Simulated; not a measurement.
# Ni3Pt (Pm-3m): notebook

One crystal, Ni3Pt, is run at these levels: PBEsol; tasks: single point.

All numbers are computed with an electronic-structure code; they aren't measurements. Logs are shortened: lines on timing, memory, paths and dates and some standing lists are left out, and cuts for length are marked.

**1. The crystal as given**

The structure is cubic, space group Pm-3m (No. 221). Conventional cell: a = 3.625 Å, b = 3.625 Å, c = 3.625 Å, α = 90.00°, β = 90.00°, γ = 90.00°. Pt (site symmetry m-3m) has 12 Ni at 2.56 Å as nearest neighbours. Ni (site symmetry 4/mmm) has 4 Pt at 2.56 Å and 8 Ni at 2.56 Å as nearest neighbours.

The cell comes from a database or a generator and needn't be the stable form of this composition.

**2. Single point, PBEsol, collinear spin, ferromagnetic start**

File input.yaml:

```yaml
crystal:
  lattice:
    - [3.62456679, 0.0, 0.0]
    - [0.0, 3.62456679, 0.0]
    - [0.0, 0.0, 3.62456679]
  atoms:
    - { symbol: Pt, position: [0.0, 0.0, 0.0] }
    - { symbol: Ni, position: [0.5, 0.5, 0.0], spin: 1.0 }
    - { symbol: Ni, position: [0.0, 0.5, 0.5], spin: 1.0 }
    - { symbol: Ni, position: [0.5, 0.0, 0.5], spin: 1.0 }
hamiltonian:
  xc: pbesol
  pseudopotentials: { kind: paw }
magnetization:
  spin_polarized: true
  initial_magnetization: 3.0
  spin_locking: { lock_magnetization: hard }
kpoints:
  mp_grid: { grid: [6, 6, 6] }
scf:
  occupations: { method: fermi_dirac, width: 0.05 }
  lower_state_search: "off"
output:
  forces: true
  stress: true
  eigenvalues: true
```

Potentials or basis: built-in PAW.

Run with:

```bash
$ dft run input.yaml --threads 2 --pin off --max-ram 5632MiB --backend cpu --events-out ev --progress --plain --runs-dir out
```

What it wrote:

```text
Warning: output.stress: scf.convergence.dr2_threshold = 1e-7 eV (the SCF's general default) is looser than the 4e-10 eV advised for a printed stress (1e-10 eV for each atom of the cell: 4). What an SCF threshold leaves in a stress goes as its square root, and in the free energy as the threshold itself, and one threshold admits the most on a small cell: of the crystals measured, under no hybrid functional and no lock of the moments, on runs that ended without the residual-converged pass, on stresses that held no estimate of that error, the worst erred by over 100 MPa in a component at 1e-7 eV an atom and by under 5 at 1e-10. Set scf.convergence.dr2_threshold to 4e-10 eV or tighter. The threshold is an SCF's pass mark: one that does not reach it within its budget of iterations ends unconverged, or closes short of it on a stop that the run arms, and scf.convergence.dr2_threshold's page says what that costs each kind of run
Warning: RAYON_NUM_THREADS=2 ignored (pool sized by the plan → 2); use --threads N
Engine: dft, x86_64-unknown-linux-gnu
Pseudopotentials: kind: paw
Pseudopotential: Pt, paw, valence charge 18, recommended cutoff 420 eV (normal), Pt.paw
Pseudopotential: Ni, paw, valence charge 18, recommended cutoff 420 eV (normal), Ni.paw
Functional definition: PBEsol
  exchange = pbesol_x
  correlation = pbesol_c
Crystal: 4 atoms, lattice volume = 47.618 Å³
Basis set: ecut = 420 eV, 925 PW (Γ), exchange–correlation on 50×50×50 points (8 copies of the dense FFT grid, shifted against one another)
Bands: 45, of which v1, the nominal top of the filled ones, is band 36 counted from 1 (35 counted from 0)
Symmetry: 48 space group operations
Space group: Pm-3m (ITA 221), of the structure as read, at distance tolerance 3.6e-5 Å
Magnetic group: BNS 221.92 (UNI 1594), of the structure as read, at distance tolerance 3.6e-5 Å
k-points: 20 of 216
Non-local potential: Pt, projectors of the file, l = 0: 3, l = 1: 2, l = 2: 2, l = 3: 1
Non-local potential: Ni, projectors of the file, l = 0: 3, l = 1: 2, l = 2: 3, l = 3: 1
PAW form: soft (Blöchl's): semilocal exchange-correlation on the pseudo side does not see the compensation charge
PAW frozen core: Pt, regenerated for the run's functional, and the local potential with it (the file was generated under x = pbe(κ = 0.804, μ = 0.2195149727645171), c = pbe(β = 0.06672455060314922))
PAW frozen core: Ni, regenerated for the run's functional, and the local potential with it (the file was generated under x = pbe(κ = 0.804, μ = 0.2195149727645171), c = pbe(β = 0.06672455060314922))
PAW one-centre angular grid: Pt, 590 points (default); XC on 64 Gauss nodes
PAW one-centre angular grid: Ni, 590 points (default); XC on 64 Gauss nodes
Initial density: superposition of atomic densities (chi_scale 0.1, normalization cell)
Starting moments: Σ|m| = 3 μB on 3 of 4 sites
Initial wavefunctions: pseudopotential atomic-orbital guess
Functional: x = pbesol(κ = 0.804, μ = 0.12345679012345678), c = pbesol(β = 0.046)
SCF iter   1: F=—  HF=-29802.905129 eV  |F-HF|=—  |Δ(HF+E_count)|=         —  Δρ=1.72e-1 (↑7.28e-2 ↓1.72e-1)  dr2=4.08e1  dr2_m=1.12e0  M=3.000 μB ∫|m|=3.006 μB  β_m=0.30  ethr=3.10e-3  ⟨swp⟩=6.0  Hψ=6021  notcnv=0  defer=5
preconditioner: auto → Kerker (q_TF=auto, 2.923 Å⁻¹)  [metal: Δε(μ)=0.016 eV  Ē_g=8.721 eV  σ=0.050 eV  W_gap=0.08  n_scr=18 (ndim 8)  ℏωp=34.0 eV  f_vac=0.000  D(μ)=4.86/eV (n_scr^D=80)]
spin=Collinear: Kerker preconditioning applied to the charge; magnetization (m = ρ↑ − ρ↓) channel mixes plain (no charge-response kernel on spin).
SCF iter   2: F=—  HF=-29799.605162 eV  |F-HF|=—  |Δ(HF+E_count)|=    3.30e0  Δρ=6.24e-2 (↑3.61e-2 ↓6.24e-2)  dr2=2.29e0  dr2_m=8.54e-2  M=3.000 μB ∫|m|=3.044 μB  β_m=0.28  ethr=3.10e-3  ⟨swp⟩=3.2  Hψ=3749  notcnv=0  defer=84
SCF iter   3: F=—  HF=-29799.064764 eV  |F-HF|=—  |Δ(HF+E_count)|=   5.40e-1  Δρ=2.44e-2 (↑1.14e-2 ↓2.44e-2)  dr2=7.75e-1  dr2_m=4.25e-2  M=3.000 μB ∫|m|=3.057 μB  β_m=0.35  ethr=3.10e-3  ⟨swp⟩=2.1  Hψ=2900  notcnv=0  defer=84
SCF iter   4: F=—  HF=-29798.979449 eV  |F-HF|=—  |Δ(HF+E_count)|=   8.53e-2  Δρ=1.40e-2 (↑6.92e-3 ↓1.40e-2)  dr2=1.28e-1  dr2_m=2.42e-2  M=3.000 μB ∫|m|=3.101 μB  β_m=0.61  ethr=1.08e-3  ⟨swp⟩=2.0  Hψ=2003  notcnv=0  defer=84
SCF iter   5: F=—  HF=-29798.980832 eV  |F-HF|=—  |Δ(HF+E_count)|=   1.38e-3  Δρ=6.36e-3 (↑1.55e-3 ↓6.36e-3)  dr2=1.08e-2  dr2_m=4.77e-3  M=3.000 μB ∫|m|=3.174 μB  β_m=0.75  ethr=1.78e-4  ⟨swp⟩=2.1  Hψ=2760  notcnv=0  defer=85
SCF iter   6: F=—  HF=-29798.980807 eV  |F-HF|=—  |Δ(HF+E_count)|=   2.47e-5  Δρ=2.15e-3 (↑2.39e-4 ↓2.15e-3)  dr2=1.58e-3  dr2_m=5.22e-4  M=3.000 μB ∫|m|=3.195 μB  β_m=0.87  ethr=1.50e-5  ⟨swp⟩=2.0  Hψ=2523  notcnv=0  defer=85
SCF iter   7: F=—  HF=-29798.980700 eV  |F-HF|=—  |Δ(HF+E_count)|=   1.07e-4  Δρ=2.73e-4 (↑2.47e-4 ↓2.73e-4)  dr2=2.96e-5  dr2_m=1.60e-5  M=3.000 μB ∫|m|=3.200 μB  β_m=0.84  ethr=2.19e-6  ⟨swp⟩=1.6  Hψ=2035  notcnv=0  defer=85
SCF iter   8: F=—  HF=-29798.980707 eV  |F-HF|=—  |Δ(HF+E_count)|=   6.43e-6  Δρ=1.33e-4 (↑1.33e-4 ↓5.90e-5)  dr2=7.67e-6  dr2_m=1.82e-6  M=3.000 μB ∫|m|=3.200 μB  β_m=0.92  ethr=4.11e-8  ⟨swp⟩=2.1  Hψ=3006  notcnv=0  defer=85
SCF iter   9: F=—  HF=-29798.980705 eV  |F-HF|=—  |Δ(HF+E_count)|=   1.54e-6  Δρ=4.75e-5 (↑1.16e-5 ↓4.75e-5)  dr2=1.65e-6  dr2_m=1.91e-7  M=3.000 μB ∫|m|=3.201 μB  β_m=0.96  ethr=1.06e-8  ⟨swp⟩=2.0  Hψ=2421  notcnv=0  defer=85
SCF iter  10: F=—  HF=-29798.980705 eV  |F-HF|=—  |Δ(HF+E_count)|=   8.43e-8  Δρ=1.65e-5 (↑1.07e-5 ↓1.65e-5)  dr2=3.24e-7  dr2_m=4.24e-9  M=3.000 μB ∫|m|=3.201 μB  β_m=0.98  ethr=2.29e-9  ⟨swp⟩=1.0  Hψ=1715  notcnv=0  defer=85
SCF iter  11: F=-29798.980705 eV  HF=-29798.980705 eV  |F-HF|=1.36e-8  |Δ(HF+E_count)|=   3.26e-8  Δρ=4.55e-6 (↑2.90e-6 ↓4.55e-6)  dr2=1.49e-8  dr2_m=5.47e-10  M=3.000 μB ∫|m|=3.201 μB  ethr=1.39e-10  ⟨swp⟩=9.6  Hψ=6885  notcnv=0
SCF 1 converged in 11 iterations: F = -29798.980705 eV  dr2 = 1.49e-8
SCF converged after 11 iterations
Stability checked in part: among states of this total moment the steps that led to this state did not find it unstable. No probe was made; neither looks for a lower state of another moment (fixed_total_moment; see scf.lower_state_search)
Magnetization: 3.0000 μB (37.5000 up, 34.5000 down)
Absolute magnetization: 3.2026 μB (∫|ρ↑−ρ↓|, with the PAW one-centre terms)
Spin contamination: 0.0245 ħ² per cell (⟨S²⟩ above its minimum at these occupations)
Per-site moments (μB) at R_I (Å): [(0.4242882658403828, 1.0572192493799297), (0.8850286180915332, 1.0572192493799297), (0.8850286180915341, 1.0572192493799297), (0.8850286180915337, 1.0572192493799297)]
Free energy (F): -29798.980705 eV
Harris-Foulkes:  -29798.980705 eV  (|F-HF|=1.36e-8)
Internal energy: -29798.934756 eV  (E = F + TS)
E sigma→0 (E₀):  -29798.957730 eV
Entropy (-TS):   -0.045949 eV (-11.487 meV/atom)
Fermi energy:    19.838588 (↑ 19.984627, ↓ 19.692549) eV
--- Per-component energies (eV) ---
  E_band       = -963.517368
  E_kinetic    = 1484.320430
  E_local      = -11889.189290  (includes V_loc(G=0)·N_el)
  E_nonlocal   = 2113.336773
  E_hartree    = 4910.050992
  E_xc         = -514.011559
  E_vxc        = -630.700601  (∫ρ·V_xc dr)
  E_paw        = -14101.198616  (= ΣΔE_a)
  E_vpaw       = -1861.375297  (= ΣTr[D̂ρ^β])
  E_aug_tail   = 0.001787  (compensation charges beyond the density's cutoff)
  E_ewald      = -11803.124121
  E_core_change = 0.878848  (= ΣΔE_core)
  E_smearing   = -0.045949  (= −TS)
  E_closure    = -0.000000  (closes the sum)
  Σ components = -29798.980705   (vs F -29798.980705, Δ=0.00e0)
--- Forces (eV/Å), atoms counted from 1 ---
  atom   1  Pt    -0.00000000    -0.00000000    -0.00000000
  atom   2  Ni    -0.00000000     0.00000000     0.00000000
  atom   3  Ni     0.00000000     0.00000000     0.00000000
  atom   4  Ni     0.00000000    -0.00000000    -0.00000000
  max |Σ_I F_I| component: 8.18e-29 eV/Å
--- Stress (GPa, compression-positive) ---
       -3.616530      -0.000000       0.000000
       -0.000000      -3.616530       0.000000
        0.000000       0.000000      -3.616530
  P = ⅓ Tr σ = -3.6165 GPa (-36.165 kbar)
--- Band table (eV; the first three rows and the last of 40) ---
  k-point 0 ↑: bands = ["-83.7822", "-83.7596", "-83.7596", "-78.9654", "-44.3504", "-44.3504", "-44.3504", "-44.2973", "-44.2973", "-44.2973", "-44.2360", "-44.2360", "-44.2360", "-33.1658", "-33.1658", "-33.1658", "10.0980", "13.6007", "13.6007", "14.5220", "14.5220", "14.5220", "15.1220", "16.9892", "16.9892", "16.9892", "18.2369", "18.2369", "18.8552", "18.9305", "18.9305", "18.9305", "19.3006", "19.3006", "19.6979", "19.6979", "19.6979", "21.7975", "21.7975", "21.7975", "27.8278", "29.8958", "29.8958", "32.0899", "32.0899"]
  k-point 1 ↑: bands = ["-83.7808", "-83.7609", "-83.7596", "-78.9654", "-44.3463", "-44.3463", "-44.3439", "-44.2985", "-44.2985", "-44.2976", "-44.2427", "-44.2388", "-44.2388", "-33.1690", "-33.1661", "-33.1661", "10.4645", "13.7706", "13.7909", "14.6281", "14.6637", "14.6637", "15.2337", "16.8557", "17.0909", "17.0909", "18.1103", "18.2827", "18.3917", "18.3917", "18.7341", "18.9308", "19.0673", "19.1023", "19.1023", "19.1705", "19.6891", "20.3625", "23.0003", "23.0003", "28.3955", "29.5542", "31.2375", "31.8476", "31.8476"]
  k-point 2 ↑: bands = ["-83.7774", "-83.7643", "-83.7596", "-78.9654", "-44.3365", "-44.3365", "-44.3271", "-44.3022", "-44.3022", "-44.2981", "-44.2600", "-44.2447", "-44.2447", "-33.1755", "-33.1666", "-33.1666", "11.4707", "14.0035", "14.1636", "14.8899", "15.0645", "15.0645", "15.5720", "16.5379", "17.2042", "17.2042", "17.4410", "17.4410", "17.7724", "18.1905", "18.3278", "18.4369", "18.4882", "18.4882", "18.5946", "18.9313", "18.9499", "19.6732", "25.0893", "25.0893", "28.7420", "28.9414", "29.9909", "29.9909", "30.9162"]
  k-point 19 ↓: bands = ["-82.6827", "-82.6827", "-82.6827", "-78.7147", "-43.3221", "-43.2943", "-43.2943", "-43.2943", "-43.1970", "-43.1970", "-43.1970", "-43.1811", "-43.1811", "-32.8710", "-32.8710", "-32.8710", "13.9134", "13.9134", "13.9134", "14.9372", "16.7908", "16.7908", "17.7430", "17.7430", "17.7430", "17.9780", "17.9780", "17.9780", "19.0362", "19.3200", "19.3200", "19.3200", "19.7762", "19.7762", "19.7762", "20.0701", "20.0701", "20.0701", "20.0917", "20.0917", "24.7463", "26.5249", "26.5249", "26.5249", "38.6728"]
```

Run time: 6.4 s. Hardware: 2 threads of Intel Xeon at 2.50GHz (Skylake/Cascade Lake), shared host; peak memory 0.39 GiB.

Results:

```
Free energy     : -29798.9807 eV
Pressure        : -3.6 GPa
Net moment      : 3.00 μB per cell
Absolute moment : 3.20 μB per cell
Site moments    : Pt +0.42; Ni +0.89 μB
```

Caveat: the total moment is fixed, so each spin has its own Fermi level; the PAW data sets come from PBE, with cores solved anew for the run's functional, which leaves a small shift of forces and pressure; the thresholds are loose for stress. Spin-orbit coupling is left out, which matters for the levels of Pt.

(Continued in part 2 of 2.)
